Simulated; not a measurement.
Predict the output of the script below (unnamed code's Python interface).

`scbi.py`
```python
import csv
import warnings

import dft as az
from pymatgen.core import Lattice, Structure
from pymatgen.io.ase import AseAtomsAdaptor


def main() -> None:
    warnings.simplefilter("ignore", az.DeckWarning)

    pmg_structure = Structure(
        Lattice([[0.0, 3.012097, 3.012097], [3.012097, 0.0, 3.012097], [3.012097, 3.012097, 0.0]]),
        ["Sc", "Bi"],
        [
            [0.5, 0.5, 0.5],
            [0.0, 0.0, 0.0],
        ],
    )
    structure = az.Crystal.from_ase(AseAtomsAdaptor.get_atoms(pmg_structure))

    calculation = structure.calculation()
    calculation = calculation.scf(tolerance=1e-08, max_iterations=60, lower_state_search="light").mixing("broyden", ndim=12, beta=0.4)
    calculation = calculation.basis(10 * az.Ha, xc_grid=1)
    calculation = calculation.occupations("Fermi-Dirac", width=0.1).kpoints(density=2.7)
    calculation = calculation.stress()

    rows = []
    for value in ["lda", "blyp", "pbesol"]:
        rep = calculation.functional(value).run().report
        rows.append((value, rep["free_energy_ev"] / len(rep["lattice"]["sites"]), rep["n_iterations"], sum(rep["stress_gpa"][i][i] for i in range(3)) / 3, rep["n_kpoints"]))

    with open("xc.csv", "w", newline="") as handle:
        writer = csv.writer(handle)
        writer.writerow(["functional", "F/atom (eV)", "iterations", "P (GPa)", "k-points"])
        writer.writerows([round(v, 5) if isinstance(v, float) else v for v in row] for row in rows)
    print(open("xc.csv").read())


if __name__ == "__main__":
    main()
```

`python scbi.py` gives:
```text
functional,F/atom (eV),iterations,P (GPa),k-points
lda,-7087.92128,7,-4.63229,10
blyp,-7283.98992,7,2.97487,10
pbesol,-7177.15526,7,-2.57492,10
```

What to keep in mind:
- The cutoff lies under the one recommended for these potentials.
- Under the recommended cutoff a pressure can be off by several GPa, even in sign.
- BLYP can be off by several per cent in the lattices of metals, and by several GPa in the pressure at a fixed cell.
- For a metal this k-point mesh is coarse: on a finer one energies can move by several to tens of meV an atom and pressures by half a GPa or more, differences at one mesh by less.
- The program warned that this SCF threshold is loose for forces or stresses.
- Pressure is positive in compression.
- Spin-orbit coupling, which matters for elements this heavy, is left out.
- This cell is a computed structure, which may not be the phase found in nature.
- Total energies of different functionals can't be compared; pressures, moments and gaps at this one structure can.
- The script silences the warnings on its input, which a real study should read.
- Finished in 2.4 s on 1 thread of Arm Neoverse V2, with other jobs on the host, peak memory 0.41 GiB.
